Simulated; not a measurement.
# SiO2: energy over two strains

Aim: map the energy of SiO₂ (P3_221, No. 154; 9 atoms in the cell) over two coordinates, and find its wells, ridges and stiffness.

Program: an electronic-structure code. Level of theory: DFT LDA+D3(BJ), scalar-relativistic, plane waves, PAW. These are calculated values, not measurements.

2 further runs of the same task are left out: 2 set aside as unsound or not needed. Runs told in other sessions of the task aren't counted.

### 1 The starting structure

Symmetry: P3_221, No. 154, trigonal system. The conventional cell has a = 4.758 Å, b = 4.758 Å, c = 5.287 Å, α = 90.00°, β = 90.00°, γ = 120.00°. Si (site symmetry 2) is surrounded by 4 O at 1.61 Å. Around O (site symmetry 1) lie 2 Si at 1.61 Å.

Structure file:

```cif
data_structure
_symmetry_space_group_name_H-M 'P3_221'
_symmetry_Int_Tables_number 154
_cell_length_a 4.7582
_cell_length_b 4.7582
_cell_length_c 5.2868
_cell_angle_alpha 90.000
_cell_angle_beta 90.000
_cell_angle_gamma 120.000
_cell_volume 103.66
loop_
_atom_site_label
_atom_site_type_symbol
_atom_site_symmetry_multiplicity
_atom_site_Wyckoff_symbol
_atom_site_fract_x
_atom_site_fract_y
_atom_site_fract_z
_atom_site_occupancy
Si1 Si 3 a 0.45587 0.00000 0.66667 1
O1 O 6 c 0.28999 0.40561 0.23179 1
```

It is the result of an earlier relaxation at this level (volume 11.52 Å³/atom; gap on the mesh: 6.03 eV).

### 3 Setting up the map

The energy is mapped over two homogeneous strains (x along [1 0 0], y along [1 2 0], z along [0 0 1] of the conventional cell).

The axes are (1) engineering shear strain xy: 7 values from −30 to 30 %; (2) equal normal strain along x and y: 7 values from −15 to 15 %.

Nothing else is relaxed (fractional coordinates fixed). Energies count from the relaxed crystal. Points are written as (first, second).

(The set-up runs are not shown.)

### 4 Grid point (0 %, −5 %)

input.yaml

```yaml
crystal:
  lattice:
    - [4.5202980219, 0.0, 0.0]
    - [-2.2601490109, 3.9146929197, 0.0]
    - [0.0, 0.0, 5.2868446227]
  atoms:
    - { symbol: Si, position: [0.4558721286, 0.0, 0.6666666667] }
    - { symbol: Si, position: [0.0, 0.4558721286, 0.3333333333] }
    - { symbol: Si, position: [0.5441278714, 0.5441278714, 0.0] }
    - { symbol: O, position: [0.2899859244, 0.4056139689, 0.2317931497] }
    - { symbol: O, position: [0.5943860311, 0.8843719556, 0.8984598164] }
    - { symbol: O, position: [0.1156280444, 0.7100140756, 0.565126483] }
    - { symbol: O, position: [0.4056139689, 0.2899859244, 0.7682068503] }
    - { symbol: O, position: [0.8843719556, 0.5943860311, 0.1015401836] }
    - { symbol: O, position: [0.7100140756, 0.1156280444, 0.434873517] }
basis:
  ecutwfc: 520.0
kpoints:
  mp_grid: { grid: [6, 6, 4] }
hamiltonian:
  xc: lda
  pseudopotentials: { kind: paw, paw: { folder: soft_1 } }
  dispersion: d3bj
scf:
  occupations: { method: gaussian, width: 0.05 }
output:
  forces: true
  stress: true
  eigenvalues: true
  write_density: true
  write_potential: true
  elf: true
  volumetric_format: npy
```

On the command line:

```console
$ dft run input.yaml --threads 2 --pin off --max-ram 4096MiB --backend cpu --events-out ev --progress --plain --runs-dir out
```

The session goes on with these runs: the other points that were computed.

What does the calculation give? Wanted: lowest point; highest computed point; largest force on an atom.

As calculated:

| quantity | value |
| --- | --- |
| lowest point | (0 %, 0 %), 0 meV/atom |
| highest computed point | (−30 %, −15 %), 2243 meV/atom above the lowest |
| largest force on an atom (eV/Å) | 0.0 at (0 %, 0 %) to 46.6 at (−30 %, −15 %); 0.0 at the lowest point |
| time for all points | 14 min on 2 threads, shared host |

**Reading.** The lowest computed point is at (0 %, 0 %), which is the relaxed crystal itself. The grid shows no well of another kind. The highest computed point, (−30 %, −15 %), lies 2243 meV/atom above the lowest. Round the minimum the two coordinates are nearly uncoupled. The curvatures of the interpolated surface at the minimum, over the volume, give stiffnesses of about 140 and 980 GPa for the two patterns (per unit amplitude as drawn, so not the usual moduli), with the ions clamped; on a grid this wide they are rough.

Hardware for the timed run behind this: 2 threads of Arm Neoverse N1. The machine was shared with other jobs. The program was a development build.
